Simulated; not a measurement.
Crystal: LiO.

```
O Li
1.0
     2.53812    0.00000    0.00000
     0.00000    2.53812    0.00000
     0.00000    0.00000    2.53812
O Li
1 1
Direct
  0.00000 0.00000 0.00000
  0.50000 0.50000 0.50000
```

The cell comes from a database or a generator and needn't be the stable form of this composition.

```yaml
Program: an electronic-structure code
Task: relaxation of cell and atoms
Functional: HSEsol
Potentials_or_basis: built-in PAW
Cutoff: "420 eV (not typed: the program's choice for these potentials)"
k_mesh: 5 × 5 × 5
Occupations: fermi-dirac, width 0.05 eV
Spin: no spin polarisation
```

At the start: volume 8.18 Å³/atom.

Question: How do energy, volume and symmetry change on relaxing?

Answer: It ends after 8 steps and the volume is 7.00 Å³/atom (-14.3 %); space group Pm-3m (No. 221, to 0.05 Å).

The path:
```csv
step,energy change (eV),largest force (eV/Å),volume (Å³)
1,0.0000,0.0000,16.35
2,-0.0725,0.0000,15.31
3,-0.1100,0.0000,13.81
4,-0.1106,0.0000,14.12
5,-0.1108,0.0000,14.09
6,-0.1074,0.0000,14.09
7,-0.1078,0.0000,14.01
8,-0.1075,0.0000,14.01
```

Final structure:
```yaml
crystal:
  lattice:
    - [2.41064, 0.00000, 0.00000]
    - [0.00000, 2.41064, 0.00000]
    - [0.00000, 0.00000, 2.41064]
  atoms:
    - { symbol: O, position: [0.00000, 0.00000, 0.00000] }
    - { symbol: Li, position: [0.50000, 0.50000, 0.50000] }
```

Caveat: the k mesh is coarse (spacing up to 0.50 Å⁻¹), so the values aren't converged, least of all with exact exchange; the plane-wave basis is chosen anew once the cell has moved, so the energies of steps on either side of that aren't comparable; the pressure holds a Pulay correction of +0.6 GPa for the finite cutoff; an odd number of electrons without spin polarisation forces a metal; a magnetic or distorted state may lie lower; the PAW data sets come from PBE, with cores solved anew for the run's functional, which leaves a small shift of forces and pressure.

Cost: the HSEsol cell relaxation behind this (2 atoms in its input) took 31 s on one NVIDIA H100 GPU, with 2 threads of AMD EPYC 7R13 (Zen 3). The host was shared, and the program was a development build.
